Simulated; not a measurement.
**Cu in TaSe2**

All numbers below come from DFT PBE+D3(BJ), scalar-relativistic, plane waves, PAW.

Settings: cutoff 420 eV, Γ-centred mesh 12×12×6 on the computed 3-atom cell, Gaussian smearing of 0.10 eV; no spin polarisation for the host; each changed cell takes a mesh and smearing chosen by its own gap and starts from the host's moments or customary ones, or runs without spin. Cells and atoms are relaxed to the nearest stationary point that keeps the symmetry of their start (forces under 0.02 to 0.04 eV/Å, stress under 0.1 to 0.2 GPa); energies are at zero smearing, without zero-point or thermal terms.

Relaxed host (gap on the mesh 0 eV):

```
CELL_PARAMETERS angstrom
3.43893 0.00000 0.00000
-1.71946 2.97820 0.00000
0.00000 0.00000 6.14803
ATOMIC_POSITIONS crystal
Ta 0.00000 0.00000 0.00000
Se 0.66667 0.33333 0.72850
Se 0.33333 0.66667 0.27150
```

Cases: (1) 1 Cu in a 1×1×1 repeat of the cell, at (0.000 0.000 0.500) in fractions of that repeat, 2.43 Å from the nearest atom of the relaxed host; (2) 1 Cu in a 2×2×1 repeat of the cell, at (0.000 0.000 0.500) in fractions of that repeat, 2.43 Å from the nearest atom of the relaxed host.

The table gives the energy per Cu taken from Cu metal (negative: uptake is favourable), the mean voltage, the swelling and the final surroundings.

```
case formula energy per Cu (eV) mean voltage (V)  ΔV (%) principal strains (%) nearest host atoms of the first Cu gap (eV)
   1   TaCuSe2                1.18             -1.18   +10.5         +5.6 +5.6 -0.9                  6 (Se) from 2.55 Å         0
   2  Ta4CuSe8                0.85             -0.85    +3.1         +1.5 +0.8 +0.8                  6 (Se) from 2.51 Å         0
```

Each ion keeps what symmetry its start has, so a lower place off a symmetric site can be missed, above all for H.

Voltages count 1 electron per Cu and hold for the ions inside the host, not for its break-up into other phases.

Relaxed structure of case 2, the lowest per ion:

```cif
data_structure
_symmetry_space_group_name_H-M 'P 1'
_symmetry_Int_Tables_number 1
_cell_length_a 6.9295
_cell_length_b 6.9295
_cell_length_c 6.2424
_cell_angle_alpha 90.000
_cell_angle_beta 90.000
_cell_angle_gamma 120.000
_cell_volume 259.59
loop_
_atom_site_label
_atom_site_type_symbol
_atom_site_fract_x
_atom_site_fract_y
_atom_site_fract_z
_atom_site_occupancy
Ta1 Ta 0.00000 0.00000 0.00000 1
Ta2 Ta 0.00000 0.50000 0.00000 1
Ta3 Ta 0.50000 0.00000 0.00000 1
Ta4 Ta 0.50000 0.50000 0.00000 1
Se1 Se 0.34175 0.17088 0.73316 1
Se2 Se 0.33333 0.66667 0.73293 1
Se3 Se 0.82912 0.17088 0.73316 1
Se4 Se 0.82912 0.65825 0.73316 1
Se5 Se 0.17088 0.34175 0.26684 1
Se6 Se 0.17088 0.82912 0.26684 1
Se7 Se 0.66667 0.33333 0.26707 1
Se8 Se 0.65825 0.82912 0.26684 1
Cu1 Cu 0.00000 0.00000 0.50000 1
```

Spin-orbit coupling is left out. Spin polarisation was left out, and a magnetic state may lie lower.

Cost: 3 runs of about 4.2 core-minutes in all, on Intel Xeon Platinum 8488C (Sapphire Rapids) (shared hosts).